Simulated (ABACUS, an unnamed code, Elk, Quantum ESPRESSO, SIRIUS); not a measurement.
## Cost and result for the equilibrium volume of ZrC

```cif
data_structure
_symmetry_space_group_name_H-M 'Fm-3m'
_symmetry_Int_Tables_number 225
_cell_length_a 4.7300
_cell_length_b 4.7300
_cell_length_c 4.7300
_cell_angle_alpha 90.000
_cell_angle_beta 90.000
_cell_angle_gamma 90.000
_cell_volume 105.82
loop_
_atom_site_label
_atom_site_type_symbol
_atom_site_symmetry_multiplicity
_atom_site_Wyckoff_symbol
_atom_site_fract_x
_atom_site_fract_y
_atom_site_fract_z
_atom_site_occupancy
Zr1 Zr 4 b 0.50000 0.00000 0.00000 1
C1 C 4 a 0.00000 0.00000 0.00000 1
```

| rung | level | program and potentials | cutoff (eV) | k mesh | smearing | task | core time | chip | equilibrium volume (Å³/atom) | miss | notes |
| --- | --- | --- | --- | --- | --- | --- | --- | --- | --- | --- | --- |
| GGA | PBE | unnamed code, unnamed-code PAW (earlier soft set) | 420 | 10 × 10 × 10 | fermi-dirac 0.05 | equation of state | 5.1 s | Intel Xeon | 13.05 | +0.7 % | - |
| GGA | revPBE | unnamed code, all-electron LAPW, scalar-relativistic | - | 10 × 10 × 10 | fermi-dirac 0.05 | relaxation of cell and atoms | 8.4 s | AMD EPYC 9R14 Zen 4 | 13.20 | +1.9 % | - |
| GGA | RPBE | unnamed code, all-electron LAPW, scalar-relativistic | - | 10 × 10 × 10 | fermi-dirac 0.05 | relaxation of cell and atoms | 8.7 s | AMD EPYC 9R14 Zen 4 | 13.25 | +2.2 % | - |
| GGA + dispersion | BLYP+D3(BJ) | unnamed code, all-electron LAPW, scalar-relativistic | - | 10 × 10 × 10 | fermi-dirac 0.05 | relaxation of cell and atoms | 12 s | AMD EPYC 9R14 Zen 4 | 12.78 | -1.4 % | - |
| GGA + dispersion | revPBE+D3(BJ) | unnamed code, all-electron LAPW, scalar-relativistic | - | 10 × 10 × 10 | fermi-dirac 0.05 | relaxation of cell and atoms | 22 s | Arm Neoverse V2 | (a) | ? | - |
| GGA + dispersion | RPBE+D4 | unnamed code, all-electron LAPW, scalar-relativistic | - | 10 × 10 × 10 | fermi-dirac 0.05 | relaxation of cell and atoms | 23 s | Arm Neoverse V1 | 12.85 | -0.8 % | - |
| GGA + dispersion | PBEsol+D3(BJ) | unnamed code, all-electron LAPW, scalar-relativistic | - | 10 × 10 × 10 | fermi-dirac 0.05 | relaxation of cell and atoms | 25 s | Arm Neoverse V1 | 12.45 | -3.9 % | - |
| GGA | PBEsol | Quantum ESPRESSO, PseudoDojo 0.4.1 SR PBEsol standard | 1116 | 10 × 10 × 10 | fermi-dirac 0.05 | equation of state | - | Intel Xeon 6975P-C Granite Rapids | 12.74 | -1.7 % | - |
| LDA | LDA | Quantum ESPRESSO, PseudoDojo 0.4.1 SR LDA standard | 1116 | 10 × 10 × 10 | fermi-dirac 0.05 | equation of state | - | Arm Neoverse V1 | 12.52 | -3.4 % | - |
| GGA + dispersion | PBE+D3(BJ) | Quantum ESPRESSO, PseudoDojo 0.4.1 SR PBE standard | 1116 | 10 × 10 × 10 | fermi-dirac 0.05 | equation of state | - | Arm Neoverse V1 | (b) | ? | - |
| GGA | PBE | ABACUS, PseudoDojo NC SR 0.4.1 PBE standard, plane waves | 1116 | 10 × 10 × 10 | fermi-dirac 0.05 | equation of state | - | Intel Xeon Platinum 8488C Sapphire Rapids | 13.06 | +0.8 % | - |
| GGA | PBE | SIRIUS, PseudoDojo 0.4.1 PBE standard (scalar relativistic) | 1127 | 10 × 10 × 10 | fermi-dirac 0.05 | equation of state | - | Arm Neoverse V1 | 13.06 | +0.8 % | - |
| GGA | PBEsol | Elk, all-electron APW+lo, large basis | - | 10 × 10 × 10 | fermi-dirac 0.05 | equation of state | - | Intel Xeon Platinum 8488C Sapphire Rapids | (c) | ? | - |
| non-local van der Waals functional | rev-vdW-DF2 | Quantum ESPRESSO, PseudoDojo 0.4.1 SR PBE standard | 1116 | 10 × 10 × 10 | fermi-dirac 0.05 | equation of state | - | Arm Neoverse V1 | 12.95 | -0.1 % | potentials made for PBE |

Times are single runs on shared hosts and different chips, so they are rough; meshes, cutoffs and the tasks' sizes weigh on the time. All rows: no spin polarisation. Smearing widths are in eV. For a metal such meshes aren't converged. Meshes are those of the run's cell of 2 atoms unless a note names another. Relaxations start from the cell shown or near it and stop with a little pressure left. The cell shown, of 13.23 Å³ an atom, is the runs' start and not the measured value. Misses use the values as printed. Runs on faulty files, with rough fits or with known faults for this quantity aren't shown. No row holds spin-orbit coupling.

Measured: 12.96 Å³/atom (a printed reference work). The runs are for a static lattice.

Question: Estimate the values left out from the other rows.

Answer: (a) 12.63 Å³/atom, miss -2.5 %; (b) 12.81 Å³/atom, miss -1.2 %; (c) 12.73 Å³/atom, miss -1.8 %.

The version of Quantum ESPRESSO was 7.5.
